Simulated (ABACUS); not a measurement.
**SnS under changes of volume**

One of the cells (24.389 Å³/atom); the others are scaled copies at fixed shape and fractional positions:

```
CELL_PARAMETERS angstrom
0.00000 2.90000 2.90000
2.90000 0.00000 2.90000
2.90000 2.90000 0.00000
ATOMIC_POSITIONS crystal
Sn 0.50000 0.50000 0.50000
S 0.00000 0.00000 0.00000
```

Measurements of this composition are mostly on another form, of space group No. 62.

* Program: ABACUS 3.10.1
* Functional: PBE
* Potentials or basis: PseudoDojo NC SR 0.4.1 PBE standard
* Cutoff: 993 eV
* Density cutoff: 3973 eV
* Basis: plane waves
* k mesh: 8 × 8 × 8
* Occupations: fermi-dirac, width 0.05 eV
* Spin: no spin polarisation

| volume (Å³/atom) | energy over the lowest point (meV/atom) | pressure (GPa) | gap on the mesh (eV) |
| --- | --- | --- | --- |
| 22.926 | 32.70 | 5.5 | 0.70 |
| 23.413 | 18.29 | 4.0 | 0.68 |
| 23.901 | ? | ? | ? |
| 24.389 | 2.34 | 1.3 | 0.62 |
| 24.877 | 0.00 | 0.2 | 0.53 |
| 25.365 | 0.96 | -0.8 | 0.44 |
| 25.852 | 4.90 | -1.8 | 0.35 |

Problem. What does the run at 23.901 Å³/atom give?

Solution. Energy over the lowest point 8.31 meV/atom; pressure 2.6 GPa; gap on the mesh 0.66 eV.

Worked out: A Birch-Murnaghan fit of order 3 (a polynomial in V^(-2/3)) to the other rows has its minimum at 24.97 Å³/atom with B0 = V·E''(V) = 54 GPa and B' = 4.1. It gives 8.30 meV/atom at 23.901 Å³/atom, against the run's 8.31, and -dE/dV = 2.6 GPa, against 2.6. A parabola through the other rows of the gap, of slope -2.02 eV per unit of ln V there, gives 0.66 eV, against the run's 0.66.

Energies are extrapolated to zero smearing.

Caveats: spin-orbit coupling is left out, which moves the levels of the heavy elements.

A mesh can miss the band edges.

Run times: 7 timed runs behind this (PBE equation of state; inputs of 2 atoms) needed 6.1 to 7.7 s of wall time each (median 6.9 s), on 4 MPI ranks of Intel Xeon 6975P-C (Granite Rapids). Launch command: `OMP_NUM_THREADS=1 mpirun -np 4 abacus > log`. The hosts were shared with other jobs, which can slow a run.
